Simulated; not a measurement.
This run on NbC (Niobocarbide) needs a look.

The input input.yaml:

```yaml
crystal:
  lattice:
    - [0.0, 2.341114691, 2.341114691]
    - [2.341114691, 0.0, 2.341114691]
    - [2.341114691, 2.341114691, 0.0]
  atoms:
    - { symbol: Nb, position: [0.0, 0.0, 0.0], spin: 2.0, spin_axis: [0.5, 0.0, 0.0] }
    - { symbol: C, position: [0.5, 0.5, 0.5] }
hamiltonian:
  xc: lda
  pseudopotentials: { kind: nc_fr, xc_functional: pbe }
kpoints:
  mp_grid: { grid: [10, 10, 10] }
scf:
  occupations: { method: methfessel_paxton, width: 0.1 }
  n_extra_bands: 6
  max_iter: 75
output:
  forces: true
  stress: true
  eigenvalues: true
  dos: { projected: true, de: 0.05, nscf_kmesh: { grid: [15, 15, 15] } }
```

Potentials or basis: NC.

Launch:

```console
$ dft run input.yaml --threads 1 --pin off --max-ram 2560MiB --backend cpu --events-out ev --progress --plain --runs-dir out
```

Output:

```text
Error: 3 input errors — fix all and re-run
  1. inconsistent input (magnetization.spin_polarized): false but per-atom `spin:`, `per_species`, `initial_magnetization`, `magnetic_field`, or `spin_locking` is set
  2. inconsistent input (crystal.atoms[].spin_axis, magnetization.noncollinear): is set but magnetization.noncollinear is false — a collinear run has a fixed quantisation axis; set noncollin
```

Problem. How did it end, and where is the flaw?

Solution. The input was rejected before any iteration. The input holds a flaw that was put in on purpose: a moment without spin polarisation (magnetization = left out; crystal.atoms[0].spin = 2).

Cost: the run behind this (2 atoms in its input) lasted 0.03 s of wall time on one thread of Arm Neoverse V1. The host was shared, so the time is rough. The program was a development build.
